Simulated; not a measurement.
## A series in amplitude on BN

A normal mode of the cell frozen into a crystal at growing amplitude, by plane-wave density functional theory with PAW datasets, free energies less that of the undisturbed cell, pressure positive in compression; scalar-relativistic. The results are calculated, by an electronic-structure code.

The cell before atoms are moved (space group R3m, No. 160):
```
BN
1.0
      1.2511     0.7223     3.3729
     -1.2511     0.7223     3.3729
      0.0000    -1.4447     3.3729
B N
1 1
Direct
  0.99970 0.99970 0.99970
  0.33280 0.33280 0.33280
```

Settings of every row: functional PBEsol; dispersion none; spin none; wave cutoff 420 eV; k mesh 12x12x12; occupations gaussian; smearing width 0.05 eV; k shift 0x0x0; start as given.

Atom:
```
element  mode x (displacement for amplitude 1)  mode y (displacement for amplitude 1)  mode z (displacement for amplitude 1)
      B                                      0                                      0                                      1
      N                                      0                                      0                                -0.7718
```

Limits: reference crystal is not relaxed; the cell comes from a prototype or a list of computed structures and needn't be the stable phase.

```
row  amplitude (Å of the largest displacement)  pressure (GPa)  energy change (meV a cell)  force along mode (eV/Å)
  1                                      -0.12            -2.3                       287.4                   4.8317
  2                                      -0.09          -0.989                         161                   3.5998
  3                                      -0.06          -0.029                        71.2                   2.3858
  4                                      -0.03           0.548                        17.7                   1.1858
  5                                          0               ?                           ?                        ?
  6                                       0.03           0.483                          18                   -1.192
  7                                       0.06          -0.161                        71.5                  -2.3812
  8                                       0.09          -1.195                       160.9                  -3.5766
  9                                      0.105          -1.849                         219                  -4.1776
 10                                       0.12          -2.588                       286.2                  -4.7809
```

Question: what pressure should row 5 give?

Worked fit of pressure. Take t = amplitude, in Å of the largest displacement. The shown rows have t = -0.12, -0.09, -0.06, -0.03, 0.03, 0.06, 0.09, 0.105, 0.12. Least squares give pressure = 0.6997 − 1.1816 × t − 219.201 × t² GPa; a straight line predicts inner rows, each left out in turn, worse (root mean square 1.1 against 0.017 GPa). The rows lie off it by 0.015, -0.020, -0.010, 0.010, 0.016, -0.001, -0.013, -0.008, 0.011 (root mean square 0.013 GPa). The withheld row has t = 0, so the fit gives 0.6997 − 1.1816 × (0) − 219.201 × (0)² = 0.700 GPa.

The calculation gave 0.722 GPa. The fit lies 0.022 GPa (3 % of the value, 0.66 % of the column's range) below it; its largest miss of a shown row is 0.020 GPa.

The other values of row 5: energy change 0 meV a cell; force along mode -0.0049 eV/Å.
